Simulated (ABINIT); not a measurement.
# CdO2 (P-3m1) in ABINIT: further runs

One crystal, CdO2, is run at these levels: PBEsol; tasks: single point.

Everything below comes from runs of ABINIT 10.8.3 (patched build). Logs are shortened: lines on timing, memory, paths and dates and some standing lists are left out, and cuts for length are marked. The log counts tension as positive stress, the text compression.

## 1. Starting point

The structure is trigonal, space group P-3m1 (No. 164). Conventional cell: a = 3.476 Å, b = 3.476 Å, c = 4.148 Å, α = 90.00°, β = 90.00°, γ = 120.00°. Around Cd (site symmetry -3m) lie 6 O at 2.25 Å. Around O (site symmetry 3m) lie 3 Cd at 2.25 Å.

The cell comes from a database or a generator and needn't be the stable form of this composition.

## 2. Single point, PBEsol

The input, run.abi:

```
# Pseudopotentials
pp_dirpath "./"
pseudos "Cd.upf, O.upf"

# Structure
acell 3.4762295762 3.4762295761 4.148076 Angstrom
rprim
     1.0000000000     0.0000000000     0.0000000000
    -0.5000000000     0.8660254038     0.0000000000
     0.0000000000     0.0000000000     1.0000000000
ntypat 2
znucl 48 8
natom 3
typat 1 2 2
xred
     0.0000000000     0.0000000000     0.0000000000
     0.3333333333     0.6666666667     0.2442190000
     0.6666666667     0.3333333333     0.7557810000

# Plane-wave basis
ecut 51.0

# k points
kptopt 1
ngkpt 9 9 7
nshiftk 1
shiftk 0.0 0.0 0.0

# Exchange and correlation
ixc -116133

# Bands and occupations
nband 20
occopt 3
tsmear 0.05 eV

# SCF cycle
nstep 100
tolvrs 1.0e-10

# Output
iomode 3
prtwf 0
prtden 0
prteig 0
prtebands 0
enunit 2
```

Potentials or basis: PseudoDojo NC SR PBEsol v0.4.1 standard.

The run is started by

```console
abinit run.abi > log 2>&1
```

run.abo:

```text
.Version 10.8.3 of ABINIT
 Symmetries : space group P-3 m 1 (#164); Bravais hP (primitive hexag.)
================================================================================
 Values of the parameters that define the memory need of the present run
     intxc =       0    ionmov =       0      iscf =       7    lmnmax =       6
     lnmax =       6     mgfft =      54  mpssoang =       3    mqgrid =    3001
     natom =       3  nloc_mem =       1    nspden =       1   nspinor =       1
    nsppol =       1      nsym =      12    n1xccc =    2501    ntypat =       2
    occopt =       3   xclevel =       2
       mpw =        5129          nfft =      109350          nkpt =          69
================================================================================
================================================================================

--------------------------------------------------------------------------------
------------- Echo of variables that govern the present computation ------------
--------------------------------------------------------------------------------
 -outvars: echo values of preprocessed input variables --------
            acell      6.5691218498E+00  6.5691218496E+00  7.8387275895E+00 Bohr
              amu      1.12411000E+02  1.59994000E+01
             ecut      5.10000000E+01 Hartree
           enunit           2
                       outvar_i_n : Printing only first  50 k-points.
              ixc     -116133
                       outvar_i_n : Printing only first  50 k-points.
         kptrlatt        9    0    0      0    9    0      0    0    7
          kptrlen      5.48710931E+01
            natom           3
            nband          20
            ngfft          45      45      54
             nkpt          69
            nstep         100
             nsym          12
           ntypat           2
                       prtocc : prtvol=0, do not print more k-points.
           occopt           3
           prtden           0
        prtebands           0
           prteig           0
            prtwf           0
            rprim      1.0000000000E+00  0.0000000000E+00  0.0000000000E+00
                      -5.0000000000E-01  8.6602540380E-01  0.0000000000E+00
                       0.0000000000E+00  0.0000000000E+00  1.0000000000E+00
          spgroup         164
           tolvrs      1.00000000E-10
           tsmear      1.83746611E-03 Hartree
            typat      1  2  2
                       outvars : Printing only first  50 k-points.
           xangst      0.0000000000E+00  0.0000000000E+00  0.0000000000E+00
                       3.3333224596E-11  2.0070020816E+00  1.0130389726E+00
                       1.7381147881E+00  1.0035010408E+00  3.1350370274E+00
            xcart      0.0000000000E+00  0.0000000000E+00  0.0000000000E+00
                       6.2990665380E-11  3.7926842683E+00  1.9143662132E+00
                       3.2845609249E+00  1.8963421341E+00  5.9243613763E+00
             xred      0.0000000000E+00  0.0000000000E+00  0.0000000000E+00
                       3.3333333333E-01  6.6666666667E-01  2.4421900000E-01
                       6.6666666667E-01  3.3333333333E-01  7.5578100000E-01
            znucl       48.00000    8.00000

================================================================================

 chkinp: Checking input parameters for consistency.

================================================================================
== DATASET  1 ==================================================================

--- !DatasetInfo
iteration_state: {dtset: 1, }
dimensions: {natom: 3, nkpt: 69, mband: 20, nsppol: 1, nspinor: 1, nspden: 1, mpw: 5129, }
cutoff_energies: {ecut:  51.0, pawecutdg:  -1.0, }
electrons: {nelect:   3.20000000E+01, charge:   0.00000000E+00, occopt:   3.00000000E+00, tsmear:   1.83746611E-03, }
meta: {optdriver: 0, ionmov: 0, optcell: 0, iscf: 7, paral_kgb: 0, }
...

 Real(R)+Recip(G) space primitive vectors, cartesian coordinates (Bohr,Bohr^-1):
 R(1)=  6.5691218  0.0000000  0.0000000  G(1)=  0.1522273  0.0878885  0.0000000
 R(2)= -3.2845609  5.6890264  0.0000000  G(2)=  0.0000000  0.1757770  0.0000000
 R(3)=  0.0000000  0.0000000  7.8387276  G(3)=  0.0000000  0.0000000  0.1275717
 Unit cell volume ucvol=  2.9294820E+02 bohr^3
 Angles (23,13,12)=  9.00000000E+01  9.00000000E+01  1.20000000E+02 degrees

 getcut: wavevector=  0.0000  0.0000  0.0000  ngfft=  45  45  54
         ecut(hartree)=     51.000   => boxcut(ratio)=   2.08351

--- Pseudopotential description ------------------------------------------------
- pspini: atom type   1  psp file is ./Cd.upf
12 -116133 2 -1 1368                          pspcod,pspxc,lmax,lloc,mmax
     nproj     2     2     2

- pspini: atom type   2  psp file is ./O.upf
12 -116133 2 -1 936                           pspcod,pspxc,lmax,lloc,mmax
     nproj     2     2     1

   1.14321574E+03                                ecore*ucvol(ha*bohr**3)
--------------------------------------------------------------------------------

================================================================================

--- !BeginCycle
iteration_state: {dtset: 1, }
solver: {iscf: 7, nstep: 100, nline: 4, wfoptalg: 0, }
tolerances: {tolvrs: 1.00E-10, }
...

     iter   Etot(hartree)      deltaE(h)  residm     vres2
 ETOT  1  -205.32686060242    -2.053E+02 4.252E+00 9.978E+03
 ETOT  2  -205.81114418941    -4.843E-01 1.703E-01 1.896E+04
 ETOT  3  -207.82426401322    -2.013E+00 8.080E-02 1.632E+03
 ETOT  4  -207.91169743968    -8.743E-02 2.393E-02 9.297E+02
 ETOT  5  -207.97897112634    -6.727E-02 1.791E-03 2.312E+02
 ETOT  6  -208.00029897223    -2.133E-02 3.177E-03 2.703E+01
 ETOT  7  -208.00289828527    -2.599E-03 2.587E-03 2.391E+00
 ETOT  8  -208.00314448478    -2.462E-04 1.562E-03 1.286E-01
 ETOT  9  -208.00315816288    -1.368E-05 1.003E-03 7.658E-04
 ETOT 10  -208.00315822496    -6.208E-08 9.821E-04 2.940E-04
 ETOT 11  -208.00315825476    -2.980E-08 3.598E-04 1.823E-05
 ETOT 12  -208.00315825687    -2.105E-09 2.707E-03 2.108E-08
 ETOT 13  -208.00315825687     0.000E+00 1.394E-04 1.727E-08
 ETOT 14  -208.00315825687    -4.860E-12 2.861E-04 5.370E-11

 At SCF step   14       vres2   =  5.37E-11 < tolvrs=  1.00E-10 =>converged.

 Cartesian components of stress tensor (hartree/bohr^3)
  sigma(1 1)=  3.78062938E-04  sigma(3 2)=  0.00000000E+00
  sigma(2 2)=  3.78062938E-04  sigma(3 1)=  0.00000000E+00
  sigma(3 3)=  3.15345334E-04  sigma(2 1)= -2.27527313E-13

--- !ResultsGS
iteration_state: {dtset: 1, }
comment   : Summary of ground state results
lattice_vectors:
- [  6.5691218,   0.0000000,   0.0000000, ]
- [ -3.2845609,   5.6890264,   0.0000000, ]
- [  0.0000000,   0.0000000,   7.8387276, ]
lattice_lengths: [   6.56912,    6.56912,    7.83873, ]
lattice_angles: [ 90.000,  90.000, 120.000, ] # degrees, (23, 13, 12)
lattice_volume:   2.9294820E+02
convergence: {deltae: -4.860E-12, res2:  5.370E-11, residm:  2.861E-04, diffor: null, }
etotal    :  -2.08003158E+02
entropy   :   0.00000000E+00
fermie    :   1.09921434E-01
cartesian_stress_tensor: # hartree/bohr^3
- [  3.78062938E-04,  -2.27527313E-13,   0.00000000E+00, ]
- [ -2.27527313E-13,   3.78062938E-04,   0.00000000E+00, ]
- [  0.00000000E+00,   0.00000000E+00,   3.15345334E-04, ]
pressure_GPa:  -1.0508E+01
xred      :
- [  0.0000E+00,   0.0000E+00,   0.0000E+00, Cd]
- [  3.3333E-01,   6.6667E-01,   2.4422E-01,  O]
- [  6.6667E-01,   3.3333E-01,   7.5578E-01,  O]
cartesian_forces: # hartree/bohr
- [ -2.04947121E-28,   7.65176582E-28,  -0.00000000E+00, ]
- [  4.09894242E-28,  -3.47090408E-28,  -5.95319727E-03, ]
- [ -2.04947121E-28,  -4.18086174E-28,   5.95319727E-03, ]
force_length_stats: {min:   7.92148044E-28, max:   5.95319727E-03, mean:   3.96879818E-03, }
...

 Integrated electronic density in atomic spheres:
 ------------------------------------------------
 Atom  Sphere_radius  Integrated_density
    1        2.00000         17.08101711
    2        2.00000          5.78644355
    3        2.00000          5.78644355
================================================================================

 ----iterations are completed or convergence reached----

 Mean square residual over all n,k,spin=   25.947E-08; max=  28.606E-05
 reduced coordinates (array xred) for    3 atoms
       0.000000000000      0.000000000000      0.000000000000
       0.333333333333      0.666666666667      0.244219000000
       0.666666666667      0.333333333333      0.755781000000
 rms dE/dt=  2.1998E-02; max dE/dt=  4.6665E-02; dE/dt below (all hartree)
    1       0.000000000000      0.000000000000      0.000000000000
    2      -0.000000000000      0.000000000000      0.046665491704
    3       0.000000000000      0.000000000000     -0.046665491704

 cartesian coordinates (angstrom) at end:
    1      0.00000000000000     0.00000000000000     0.00000000000000
    2      0.00000000003333     2.00700208156234     1.01303897264400
    3      1.73811478811667     1.00350104078117     3.13503702735600

 cartesian forces (hartree/bohr) at end:
    1     -0.00000000000000     0.00000000000000    -0.00000000000000
    2      0.00000000000000    -0.00000000000000    -0.00595319727229
    3     -0.00000000000000    -0.00000000000000     0.00595319727229
 frms,max,avg= 2.8063641E-03 5.9531973E-03   0.000E+00  0.000E+00  0.000E+00 h/b

 cartesian forces (eV/Angstrom) at end:
    1     -0.00000000000000     0.00000000000000    -0.00000000000000
    2      0.00000000000000    -0.00000000000000    -0.30612571204307
    3     -0.00000000000000    -0.00000000000000     0.30612571204307
 frms,max,avg= 1.4430904E-01 3.0612571E-01   0.000E+00  0.000E+00  0.000E+00 e/A
 length scales=  6.569121849798  6.569121849610  7.838727589451 bohr
              =  3.476229576200  3.476229576100  4.148076000000 angstroms
 Fermi (or HOMO) energy (hartree) =   0.10992   Average Vxc (hartree)=  -0.39102
 Eigenvalues (hartree) for nkpt=  69  k points:
 kpt#   1, nband= 20, wtk=  0.00176, kpt=  0.0000  0.0000  0.0000 (reduced coord)
  -3.58159   -2.15171   -2.15108   -2.15108   -0.51757   -0.46484   -0.15575   -0.15575
  -0.14222   -0.11976   -0.11976    0.02993    0.07503    0.07503    0.10761    0.10761
   0.11130    0.22820    0.41772    0.60696
      occupation numbers for kpt#   1
   2.00000    2.00000    2.00000    2.00000    2.00000    2.00000    2.00000    2.00000
   2.00000    2.00000    2.00000    2.00000    2.00000    2.00000    1.55821    1.55821
   0.64226    0.00000    0.00000    0.00000
 prteigrs : prtvol=0 or 1, do not print more k-points.

 Fermi (or HOMO) energy (eV) =   2.99111   Average Vxc (eV)= -10.64030
 Eigenvalues (   eV  ) for nkpt=  69  k points:
 kpt#   1, nband= 20, wtk=  0.00176, kpt=  0.0000  0.0000  0.0000 (reduced coord)
 -97.46007  -58.55094  -58.53399  -58.53399  -14.08367  -12.64900   -4.23817   -4.23817
  -3.86994   -3.25888   -3.25888    0.81456    2.04160    2.04160    2.92809    2.92809
   3.02854    6.20975   11.36680   16.51625
 prteigrs : prtvol=0 or 1, do not print more k-points.

--- !EnergyTerms
iteration_state     : {dtset: 1, }
comment             : Components of total free energy in Hartree
kinetic             :  8.26510136996176E+01
hartree             :  6.64020459916858E+01
xc                  : -3.20311564346741E+01
Ewald energy        : -1.20599062625095E+02
psp_core            :  3.90245008742011E+00
local_psp           : -2.07592246287938E+02
non_local_psp       : -7.34727942406676E-01
internal            : -2.08001683511390E+02
'-kT*entropy'       : -1.47474548239000E-03
total_energy        : -2.08003158256873E+02
total_energy_eV     : -5.66005427971168E+03
band_energy         : -2.28274824973036E+01
...

 Cartesian components of stress tensor (hartree/bohr^3)
  sigma(1 1)=  3.78062938E-04  sigma(3 2)=  0.00000000E+00
  sigma(2 2)=  3.78062938E-04  sigma(3 1)=  0.00000000E+00
  sigma(3 3)=  3.15345334E-04  sigma(2 1)= -2.27527313E-13

-Cartesian components of stress tensor (GPa)         [Pressure= -1.0508E+01 GPa]
- sigma(1 1)=  1.11229957E+01  sigma(3 2)=  0.00000000E+00
- sigma(2 2)=  1.11229957E+01  sigma(3 1)=  0.00000000E+00
- sigma(3 3)=  9.27778004E+00  sigma(2 1)= -6.69408466E-09

== END DATASET(S) ==============================================================
================================================================================

 -outvars: echo values of variables after computation  --------
            acell      6.5691218498E+00  6.5691218496E+00  7.8387275895E+00 Bohr
           etotal     -2.0800315826E+02
            fcart     -2.0494712115E-28  7.6517658199E-28 -0.0000000000E+00
                       4.0989424229E-28 -3.4709040833E-28 -5.9531972723E-03
                      -2.0494712115E-28 -4.1808617366E-28  5.9531972723E-03
            rprim      1.0000000000E+00  0.0000000000E+00  0.0000000000E+00
                      -5.0000000000E-01  8.6602540380E-01  0.0000000000E+00
                       0.0000000000E+00  0.0000000000E+00  1.0000000000E+00
           strten      3.7806293788E-04  3.7806293817E-04  3.1534533382E-04
                       0.0000000000E+00  0.0000000000E+00 -2.2752731290E-13
           xangst      0.0000000000E+00  0.0000000000E+00  0.0000000000E+00
                       3.3333224596E-11  2.0070020816E+00  1.0130389726E+00
                       1.7381147881E+00  1.0035010408E+00  3.1350370274E+00
             xred      0.0000000000E+00  0.0000000000E+00  0.0000000000E+00
                       3.3333333333E-01  6.6666666667E-01  2.4421900000E-01
                       6.6666666667E-01  3.3333333333E-01  7.5578100000E-01
 Calculation completed.
```

Wall time 3.4 min (1 thread of Intel Xeon 6975P-C (Granite Rapids), shared host); peak memory 0.19 GiB.

Results:

- Free energy: -5660.0543 eV
- Pressure: -10.5 GPa
- Largest force: 0.306 eV/Å
- Band gap on the k mesh: none (metal or under the smearing width)
- Valence electrons inside the program's atomic spheres: Cd 17.08; O 5.79

Forces on the atoms (eV/Å):
```
Cd   0.000  0.000  0.000
O    0.000  0.000 -0.306
O    0.000  0.000  0.306
```

Stress tensor (GPa, compression positive):
```
-11.12   0.00   0.00
  0.00 -11.12   0.00
  0.00   0.00  -9.28
```

## 3. Single point, PBEsol

run.abi: that of step 2 with these lines changed.

```diff
@@ -20,3 +20,3 @@
 # Plane-wave basis
-ecut 51.0
+ecut 60.0
```

Potentials or basis: PseudoDojo NC SR PBEsol v0.4 stringent.

The run is started by

```console
abinit run.abi > log 2>&1
```

Run time: 4 min. Hardware: 1 thread of Intel Xeon 6975P-C (Granite Rapids), shared host; peak memory 0.23 GiB.

Results (log left out):

```yaml
Free_energy: -5656.6632 eV
Pressure: -10.6 GPa
Largest_force: 0.308 eV/Å
Band_gap_on_the_k_mesh: none (metal or under the smearing width)
Valence_electrons_inside_the_program's_atomic_spheres: Cd 17.07; O 5.79
```

Forces in eV/Å, atoms in the order of the input:
```
Cd   0.000  0.000  0.000
O    0.000  0.000 -0.308
O    0.000  0.000  0.308
```

Stress tensor (GPa, compression positive):
```
-11.22   0.00   0.00
  0.00 -11.22   0.00
  0.00   0.00  -9.34
```

Levels at points of the mesh, in eV from the Fermi level:
```tsv
k point	band 12	band 13	band 14	band 15	band 16	band 17	band 18	band 19	band 20
(0.00, 0.00, 0.00)	-2.18	-0.95	-0.95	-0.06	-0.06	0.04	3.22	8.37	13.52
```

## 4. For comparison

An earlier run on the cell as given: functional PBE; potentials or basis JTH PAW PBE v2.0; cutoff 626 eV; k mesh 9 × 9 × 7; occupations fermi-dirac, width 0.05 eV; no spin polarisation.

* Pressure: -5.7 GPa
* Largest force: 0.101 eV/Å
* Band gap on the k mesh: none (metal or under the smearing width)
* Valence electrons inside the program's atomic spheres: Cd 10.41; O 4.37

## 5. Summary

```csv
level,potentials or basis,cutoff (eV),fine-grid cutoff,gap on the mesh (eV),pressure (GPa),largest force (eV/Å)
PBEsol,PseudoDojo NC SR PBEsol v0.4.1 standard,1388,-,none,-10.5,0.31
PBEsol,PseudoDojo NC SR PBEsol v0.4 stringent,1633,-,none,-10.6,0.31
PBE,JTH PAW PBE v2.0,626,1224.51 eV,none,-5.7,0.10
```

Alike in all rows: task single point; no spin polarisation; cell as given; k mesh 9 × 9 × 7; smearing fermi-dirac 0.05 eV.

Total energies depend on the potentials used, so only differences within one code and one set of settings carry meaning.
